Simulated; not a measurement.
A run of the program:

input.yaml

```yaml
crystal:
  lattice:
    - [2.848, 0.0, 0.0]
    - [0.0, 2.848, 0.0]
    - [0.0, 0.0, 24.6575]
  atoms:
    - { symbol: Nb, position: [0.5, 0.5, 0.3041670891] }
    - { symbol: Ir, position: [0.0, 0.0, 0.3825002535] }
    - { symbol: Nb, position: [0.5, 0.5, 0.4608334178] }
    - { symbol: Ir, position: [0.0, 0.0, 0.5391665822] }
    - { symbol: Nb, position: [0.5, 0.5, 0.6174997465] }
    - { symbol: Ir, position: [0.0, 0.0, 0.6958329109] }
hamiltonian:
  xc: pbe
  pseudopotentials: { kind: paw }
kpoints:
  mp_grid: { grid: [9, 9, 1] }
scf:
  occupations: { method: fermi_dirac, width: 0.05 }
output:
  forces: true
  eigenvalues: true
efield:
  axis: 3
  dipole_correction: true
  ramp_width: 0.04
```

Potentials or basis: built-in PAW.

Run with:

```console
$ dft run input.yaml --threads 4 --pin off --max-ram 11264MiB --backend cpu --events-out ev --progress --plain --runs-dir out
```

Hardware: 4 threads of Arm Neoverse V1, on a shared host.

Estimate the wall time of this run.

Run time: 4.8 s on 4 threads of Arm Neoverse V1, on a shared host, peak memory 0.57 GiB. Counts: scf iterations 9, plane waves 3927, k points 15, bands 54.
